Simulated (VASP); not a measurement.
The system is SrHg.

```
Hg Sr
1.0
     3.95500    0.00000    0.00000
     0.00000    3.95500    0.00000
     0.00000    0.00000    3.95500
Hg Sr
1 1
Direct
  0.00910 0.96816 0.00471
  0.49956 0.51353 0.51292
```

The cell isn't the ideal one: atoms moved at random, drawn with an rms of 0.15 Å.

- Program: VASP 6.6.1
- Task: relaxation of the atoms
- Functional: RPBE
- Potentials or basis: VASP PAW PBE potentials, release 64 (Hg, Sr_sv)
- Cutoff: 520 eV
- k mesh: 7 × 7 × 7
- Occupations: methfessel-paxton, width 0.2 eV
- Spin: no spin polarisation

At the start: pressure 3.8 GPa; volume 30.93 Å³/atom.

Task: Where does the relaxation end?

Result: Over 5 steps the energy falls by 16.7 meV/atom; space group Pm-3m (No. 221, to 0.05 Å).

Step by step:
```csv
step,energy change (eV),largest force (eV/Å),pressure (GPa)
1,0.0000,0.3610,3.76
2,-0.0060,0.3270,3.70
3,-0.0204,0.2249,3.58
4,-0.0333,0.0241,3.46
5,-0.0335,0.0057,3.46
```

Final structure:
```
CELL_PARAMETERS angstrom
3.95500 0.00000 0.00000
0.00000 3.95500 0.00000
0.00000 0.00000 3.95500
ATOMIC_POSITIONS crystal
Hg 0.00910 0.96816 0.00471
Sr 0.50965 0.46836 0.50423
```

Caveat: the PAW data sets were made with another functional, which shifts forces and pressure a little.

The RPBE relaxation behind this (2 atoms in its input) took 3.4 min on one MPI rank of Intel Xeon 6975P-C (Granite Rapids). Launch command: `mpirun -np 1 vasp_std > vasp.out`. The host was shared with other jobs.
